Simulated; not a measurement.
# Relaxation of Al$_{7}$FeP$_{8}$

The calculation used DFT PBE, scalar-relativistic, plane waves, PAW. (420 eV cutoff, 3×3×3 k-mesh, Gaussian smearing of 0.01 eV, collinear spin)

What was changed: Fe on a Al site (Wyckoff letter b), charge +1, atoms relaxed at the host's cell.

In a supercell of 16 atoms the defect feels its periodic images, and the cell reads as a metal on the mesh, so a level in the gap can't be told from a carrier in the bands.

Command:

```bash
dft run input.yaml --threads 4 --pin off --max-ram 8192MiB --backend cpu --events-out ev --progress --plain --runs-dir out
```

Input:

```yaml
crystal:
  lattice:
    - [0.0, 0.0, 6.380724863]
    - [-7.7753500414, -1.0e-10, 0.0]
    - [3.8876750208, -6.7336506592, 0.0]
  atoms:
    - { symbol: Fe, position: [0.0009541394, 0.3333333333, 0.1666666667], spin: 4.0 }
    - { symbol: Al, position: [-0.0001483189, 0.3329770586, 0.6664885293] }
    - { symbol: Al, position: [-0.0001483189, 0.8335114707, 0.1670229414] }
    - { symbol: Al, position: [-0.0001483189, 0.8335114707, 0.6664885293] }
    - { symbol: Al, position: [0.5005337703, 0.1672041047, 0.3327958953] }
    - { symbol: Al, position: [0.5005337703, 0.1672041047, 0.8344082093] }
    - { symbol: Al, position: [0.5005337703, 0.6655917907, 0.3327958953] }
    - { symbol: Al, position: [0.4996356827, 0.6666666667, 0.8333333333] }
    - { symbol: P, position: [0.3676588109, 0.3333333333, 0.1666666667] }
    - { symbol: P, position: [0.3753767338, 0.3330757534, 0.6665378767] }
    - { symbol: P, position: [0.3753767338, 0.8334621233, 0.1669242466] }
    - { symbol: P, position: [0.3753767338, 0.8334621233, 0.6665378767] }
    - { symbol: P, position: [0.8765735856, 0.1690697753, 0.3309302247] }
    - { symbol: P, position: [0.8765735856, 0.1690697753, 0.8381395506] }
    - { symbol: P, position: [0.8765735856, 0.6618604494, 0.3309302247] }
    - { symbol: P, position: [0.8747440548, 0.6666666667, 0.8333333333] }
  host:
    lattice:
      - [3.8876750207, 0.0, 0.0]
      - [-1.9438375104, 3.3668253296, 0.0]
      - [0.0, 0.0, 6.380724863]
    atoms:
      - { symbol: Al, position: [0.3333333333, 0.6666666667, 4.36914e-05] }
      - { symbol: Al, position: [0.6666666667, 0.3333333333, 0.5000436914] }
      - { symbol: P, position: [0.3333333333, 0.6666666667, 0.3749563086] }
      - { symbol: P, position: [0.6666666667, 0.3333333333, 0.8749563086] }
total_charge: 1
basis:
  ecutwfc: 420
  xc_grid: 2
kpoints:
  mp_grid: { grid: [3, 3, 3], shift: [0.0, 0.0, 0.0] }
hamiltonian:
  xc: pbe
scf:
  occupations: { method: gaussian, width: 0.01 }
output:
  forces: true
  stress: false
  eigenvalues: true
  populations: true
  charged_corrections:
    defect_position: [4.369e-05, 0.33333333, 0.16666667]
    epsilon: [[10.2218, 0.0, 0.0], [0.0, 10.2218, 0.0], [0.0, 0.0, 10.9909]]
  write_density: true
  write_potential: true
  elf: true
  volumetric_format: npy
magnetization:
  spin_polarized: true
relax:
  adjacent_minimum: "off"
  f_tol: 0.025
  max_steps: 45
```

F is the free energy.

Steps:

```csv
step,F − F(1) (eV),largest force component (eV/Å)
1,0.0000,0.317
2,-0.0439,0.149
3,-0.0509,0.016
4,-0.0509,0.016
```

Relaxed structure:

```yaml
crystal:
  lattice:
    - [0.00000, 0.00000, 6.38072]
    - [-7.77535, 0.00000, 0.00000]
    - [3.88768, -6.73365, 0.00000]
  atoms:
    - { symbol: Fe, position: [0.00114, 0.33333, 0.16667] }
    - { symbol: Al, position: [0.00361, 0.33695, 0.66848] }
    - { symbol: Al, position: [0.00361, 0.83152, 0.16305] }
    - { symbol: Al, position: [0.00361, 0.83152, 0.66848] }
    - { symbol: Al, position: [0.49647, 0.16669, 0.33331] }
    - { symbol: Al, position: [0.49647, 0.16669, 0.83339] }
    - { symbol: Al, position: [0.49647, 0.66661, 0.33331] }
    - { symbol: Al, position: [0.49984, 0.66667, 0.83333] }
    - { symbol: P, position: [0.36228, 0.33333, 0.16667] }
    - { symbol: P, position: [0.37752, 0.33370, 0.66685] }
    - { symbol: P, position: [0.37752, 0.83315, 0.16630] }
    - { symbol: P, position: [0.37752, 0.83315, 0.66685] }
    - { symbol: P, position: [0.87644, 0.17104, 0.32896] }
    - { symbol: P, position: [0.87644, 0.17104, 0.84209] }
    - { symbol: P, position: [0.87644, 0.65791, 0.32896] }
    - { symbol: P, position: [0.87461, 0.66667, 0.83333] }
```

Symmetry: P3m1, No. 156, trigonal system. Conventional cell: a = 7.775 Å, b = 7.775 Å, c = 6.381 Å, α = 90.00°, β = 90.00°, γ = 120.00°. Fe (site symmetry 3m) has 4 P at 2.30 to 2.33 Å as nearest neighbours. Around Al (site symmetry m) lie 4 P at 2.37 to 2.43 Å. Al (site symmetry m) has 4 P at 2.37 to 2.43 Å as nearest neighbours. Around Al (site symmetry 3m) lie 4 P at 2.37 to 2.39 Å. Around P (site symmetry 3m) lie 1 Fe at 2.30 Å and 3 Al at 2.40 Å. P (site symmetry m) has 4 Al at 2.37 to 2.39 Å as nearest neighbours. Around P (site symmetry m) lie 1 Fe at 2.33 Å and 3 Al at 2.43 Å. P (site symmetry 3m) is surrounded by 4 Al at 2.37 to 2.39 Å.

The run converged. Time: 46 s on 4 threads of Arm Neoverse V1, with other jobs on the host, peak memory 0.89 GiB.

The relaxation kept the symmetry at the defect while a level is partly filled, so a distortion that splits the level (Jahn–Teller) was held off and may lie lower. The cell is also small for a charged defect.